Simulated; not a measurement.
Runs of the program on ZrO2. The structure is orthorhombic, space group Pca2_1 (No. 29). The conventional cell has a = 5.260 Å, b = 5.068 Å, c = 5.077 Å, α = 90.00°, β = 90.00°, γ = 90.00°. Around Zr (site symmetry 1) lie 7 O at 2.05 to 2.26 Å. O (site symmetry 1) is surrounded by 4 Zr at 2.11 to 2.26 Å. Around O (site symmetry 1) lie 3 Zr at 2.05 to 2.15 Å. Measurements of this composition are mostly on another form, of space group No. 14.

| task | level | cell | cutoff (eV) | smearing | points for each segment of the path | gap on the mesh (eV) | pressure (GPa) | largest force (eV/Å) |
| --- | --- | --- | --- | --- | --- | --- | --- | --- |
| band structure | r2SCAN | as given | 500 | fermi-dirac 0.05 eV | 10 | 4.39 | (a) | 0.23 |
| single point | PBE | as given | 420 | gaussian 0.014 eV | - | 3.89 | 6.2 | 0.24 |
| relaxation of cell and atoms | PBEsol+D4 | relaxed | 420 | fermi-dirac 0.05 eV | - | 3.89 | 0.0 | - |
| single point | PBE | as given | 420 | gaussian 0.013 eV | - | 3.89 | 6.2 | 0.24 |

Alike in all rows: potentials or basis built-in PAW; no spin polarisation; k mesh 5 × 5 × 5.

Task: Fill in the values left out.

Result: (a) 2.5.

Caveats: odd divisions of the mesh miss points on the zone boundary, where band edges often lie, so the gap on the mesh can be too wide (some runs); the PAW data sets come from PBE, with cores solved anew for the run's functional, which leaves a small shift of forces and pressure (some runs); the plane-wave basis is chosen anew once the cell has moved, so the energies of steps on either side of that aren't comparable (some runs).

A k mesh can miss the band edges, and the runs leave out spin-orbit coupling on Zr.

Wall time of the runs with 12 atoms in the input: PBE single point (2 runs), 5.1 to 5.6 s each on 4 threads of Intel Xeon Platinum 8375C (Ice Lake); r2SCAN band structure, 52 s on 4 threads of Intel Xeon Platinum 8375C (Ice Lake); PBEsol+D4 cell relaxation, 70 s on 4 threads of Arm Neoverse V1. Launch command: `dft run input.yaml --threads 4 --pin off --max-ram 11264MiB --backend cpu --events-out ev --progress --plain --runs-dir out`. Each time covers all that its run computed. The hosts were shared, and the program was a development build.
